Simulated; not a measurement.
Input deck for the program, then the block of the output on the nuclei.

The start is a COD entry.

```yaml
crystal:
  lattice:
    - [-3.37, 3.37, 3.37]
    - [3.37, -3.37, 3.37]
    - [3.37, 3.37, -3.37]
  atoms:
    - { symbol: Zr, position: [0.25, 0.625, 0.375] }
    - { symbol: Zr, position: [0.375, 0.25, 0.625] }
    - { symbol: Zr, position: [0.75, 0.875, 0.125] }
    - { symbol: Zr, position: [0.125, 0.75, 0.875] }
    - { symbol: Zr, position: [0.625, 0.375, 0.25] }
    - { symbol: Zr, position: [0.875, 0.125, 0.75] }
    - { symbol: "N", position: [0.126, 0.126, 0.126] }
    - { symbol: "N", position: [0.874, 0.5, 0.0] }
    - { symbol: "N", position: [0.5, 0.0, 0.374] }
    - { symbol: "N", position: [0.0, 0.874, 0.5] }
    - { symbol: "N", position: [0.374, 0.5, 0.0] }
    - { symbol: "N", position: [0.626, 0.626, 0.626] }
    - { symbol: "N", position: [0.0, 0.374, 0.5] }
    - { symbol: "N", position: [0.5, 0.0, 0.874] }
kpoints:
  mp_grid: { grid: [6, 6, 6] }
scf:
  occupations: { method: fermi_dirac, width: 0.02 }
hamiltonian:
  xc: pbe
  pseudopotentials: { kind: paw, frozen_core: stored }
output:
  forces: true
  stress: true
  populations: true
  efg: { quadrupole_moments_barn: { Zr: -0.176, "N": 0.02044 } }
  write_density: true
  write_potential: true
  elf: true
  volumetric_format: npy
relax:
  f_tol: 0.02
  max_steps: 60
```

```sh
dft run input.yaml --threads 1 --pin off --max-ram 3072MiB --backend cpu --events-out ev --progress --plain --runs-dir out
```

The run relaxes the ions first, and the block belongs to the relaxed positions.

Of the output, the block on the nuclei alone is shown; the set-up, the SCF iterations, energies, forces and stress are cut. One atom of each set with nearly equal values is shown.

```
--- PAW observables at the nuclei: V_zz in 10²¹ V/m², potentials from the cell's mean, atoms counted from 1 ---
  atom   1  Zr V_zz =    +9.923074   η = 0.0000   by run symmetry: allowed   C_q = -42.2292 MHz
            electrostatic potential = -5930.737486 V   contact ρ = none
  atom   7  N  V_zz =    +0.588449   η = 0.0000   by run symmetry: allowed   C_q = +0.2908 MHz
            electrostatic potential = -524.307938 V   contact ρ = none
```

The relaxation (4 steps) took 29 s of wall time (29 s of CPU time) and 0.54 GiB at its peak, on 1 thread of AMD EPYC 9R14 (Zen 4) (x86_64; 16 cores open to the job, memory cap 3.0 GiB, no GPU), a shared host with a load of 0.2 a core.

Without spin–orbit coupling (the program notes it for Zr) the gradients can shift by some per cent, and by up to a factor of two, as the program warns. With a gap of 0.7 eV on this mesh, small gradients can still move by 0.1 × 10²¹ V/m² or more as the k-mesh gets denser.
